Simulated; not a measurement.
## Forms of Ti2C: one energy to predict

Method: DFT PBE, scalar-relativistic, plane waves, PAW. Settings: cutoff 420 eV, Γ-centred meshes spaced at most about 0.3 Å⁻¹, and about 0.25 Å⁻¹ or finer for metals (2π included), Gaussian smearing. No spin polarisation.

Temperature and zero-point effects are left out. Rows are sorted by volume; energies count from the lowest form computed. Coordination counts C atoms around Ti (those within 1.25 times the shortest such distance or 1.15 times the sum of covalent radii; a slash parts the counts of unlike sites). The table shows 7 of 11 forms computed.

```tsv
row	form	source	atoms	coordination	V (Å³/atom)	gap on mesh (eV)	ΔE (meV/atom)
1	P4/nmm	invented	6	Ti 4/5	11.6	0	?
2	P4/mmm	invented	3	Ti 2/4	13.1	0	151
3	anti-cadmium chloride type, R-3m	Materials Project	3	Ti 3	13.3	0	12
4	Pmmn	invented	6	Ti 2/4	13.3	0	44
5	Fd-3m	Materials Project	12	Ti 3	13.4	0	0
6	anti-anatase type, I4_1/amd	invented	6	Ti 3	13.4	0	56
7	cuprite type, Pn-3m	invented	6	Ti 2	15.8	0	875
```

The cell of row 1:

```yaml
crystal:
  lattice:
    - [3.31361, 0.00000, 0.00000]
    - [0.00000, 3.31361, 0.00000]
    - [0.00000, 0.00000, 6.34459]
  atoms:
    - { symbol: Ti, position: [0.00000, 0.00000, 0.00000] }
    - { symbol: Ti, position: [0.50000, 0.50000, 0.00000] }
    - { symbol: Ti, position: [0.00000, 0.50000, 0.36778] }
    - { symbol: Ti, position: [0.50000, 0.00000, 0.63223] }
    - { symbol: C, position: [0.00000, 0.50000, 0.73028] }
    - { symbol: C, position: [0.50000, 0.00000, 0.26972] }
```

Problem. Estimate the missing energy, and say where the row ranks.

Solution. 0.40 eV/atom, which puts it above row 2 and below row 7. Counting C atoms around Ti, row 1 has Ti 4/5 and the lowest form (row 5) has Ti 3.

Materials Project cells can be hypothetical, and an observed structure of this formula, if there is one, may be missing.

Cells relaxed within their symmetry can be saddle points. Some structure types and database cells were kept out of the candidates from the start, so a known form may be missing.
